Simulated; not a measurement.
A calculation with the unnamed code. Plane-wave DFT: an element X is put into a periodic supercell of the crystal below and the atoms relax. X is one of the candidates, and is told by the neutral defect's formation energy over the elements (uncorrected), its moments where the run had spin, and its relaxed neighbours, eight at most.

```
cell
1.0
     2.3869    1.3781    4.3383
    -2.3869    1.3781    4.3383
     0.0000   -2.7562    4.3383
Al O
4 6
Direct
  0.1479 0.1479 0.1479
  0.3521 0.3521 0.3521
  0.6479 0.6479 0.6479
  0.8521 0.8521 0.8521
  0.9441 0.5559 0.2500
  0.4441 0.7500 0.0559
  0.5559 0.2500 0.9441
  0.2500 0.9441 0.5559
  0.7500 0.0559 0.4441
  0.0559 0.4441 0.7500
```

| quantity | value |
| --- | --- |
| host atoms in supercell | 40 |
| functional | PBEsol |
| wave cutoff | 420 eV |
| k mesh | 2, 2, 2 |
| k shift | 0.5, 0.5, 0.5 mesh steps |
| gaussian smearing | 0.02 eV |
| start displacement | 0 angstrom |
| electrons started on | no chosen atoms |
| candidate elements | H, F, Ti, Se, In, Pb |
| found formation energy | 9.377 eV |
| found largest move from host sites | 0.354 angstrom |

| supercell vector | supercell times a (host cell vectors) | supercell times b (host cell vectors) | supercell times c (host cell vectors) |
| --- | --- | --- | --- |
| A | -1 | 1 | 1 |
| B | 1 | -1 | 1 |
| C | 1 | 1 | -1 |

| change element | change kind | change place a (host cell vectors) | change place b (host cell vectors) | change place c (host cell vectors) |
| --- | --- | --- | --- | --- |
| X | on O | 0.9441 | 0.5559 | 0.25 |

| found neighbour element | found neighbour distance (angstrom) |
| --- | --- |
| Al | 2.127 |
| Al | 2.127 |
| Al | 2.22 |
| Al | 2.22 |
| O | 2.73 |
| O | 2.73 |
| O | 2.733 |
| O | 2.733 |

**Question.** Which element is X?

**Answer.** Se.

Caveats: the atoms kept the symmetry of the start, so a distorted state could lie lower; the supercell is small.

Timing: 4 timed runs behind this (inputs of 10 to 40 atoms) took 1.4 to 28 s of wall time each, on 8 threads of Arm Neoverse V1. For example: PBEsol single point (40 atoms), 1.4 s; PBEsol cell relaxation (10 atoms), 8.8 s; PBEsol relaxation (40 atoms), 28 s. Launch command: `dft run input.yaml --threads 8 --pin off --max-ram 16384MiB --backend cpu --events-out ev --progress --plain --runs-dir out`. This isn't a like-for-like benchmark. The machines were shared with other jobs. The program was a development build.
